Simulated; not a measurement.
Cu3SbS4, a database entry at a rescaled volume

```
CELL_PARAMETERS angstrom
-2.66382 2.66382 5.31830
2.66382 -2.66382 5.31830
2.66382 2.66382 -5.31830
ATOMIC_POSITIONS crystal
S 0.61685 0.61685 0.49154
S 0.38315 0.87469 0.00000
S 0.12531 0.12531 0.50846
S 0.87469 0.38315 0.00000
Sb 0.00000 0.00000 0.00000
Cu 0.25000 0.75000 0.50000
Cu 0.75000 0.25000 0.50000
Cu 0.50000 0.50000 0.00000
```

Level: r2SCAN, with U_eff = 2.51 eV on Cu d (all-electron-ortho-atomic projectors), collinear spin; 500 eV; 5×5×5 Γ-centred mesh; fermi-dirac occupations (width 0.093 eV); the program, fixed geometry.

The state carries no moments; the state need not be the lowest.

(1) Give the Bader charges.

(2) Is the cell too large or too small?

(3) Describe some of the short contacts.

(4) Where is the largest force?

(5) Metal or insulator? Give the gap.

Origin: a database entry at a rescaled volume. 

Answers

(1) Bader charges in e: Cu +0.51, Sb +1.61, S -0.79. In the mean Sb gives up most and S takes most.

(2) The pressure is 3.2 GPa (compression positive), so with the atoms held at these fractions the cell would first expand.

(3) S–Cu at 2.28 Å: least valence density 0.51 e/Å³ and ELF 0.21 there. S–Sb at 2.36 Å: least valence density 0.68 e/Å³ and ELF 0.56 there. These are pseudo-fields; inside the PAW spheres they differ from the all-electron ones.

(4) The largest is on S1 (and as large on other atoms): 0.45 eV/Å, components (-0.27, -0.27, -0.24). It makes 73° with the line to a nearest neighbour, Cu6 at 2.28 Å.

(5) The gap is 0.47 eV, direct at the points sampled. A semilocal functional usually gives too small a gap.

Cost: the run behind this (8 atoms in its input) took 5 min on one thread (processor not recorded). The program was a development build.
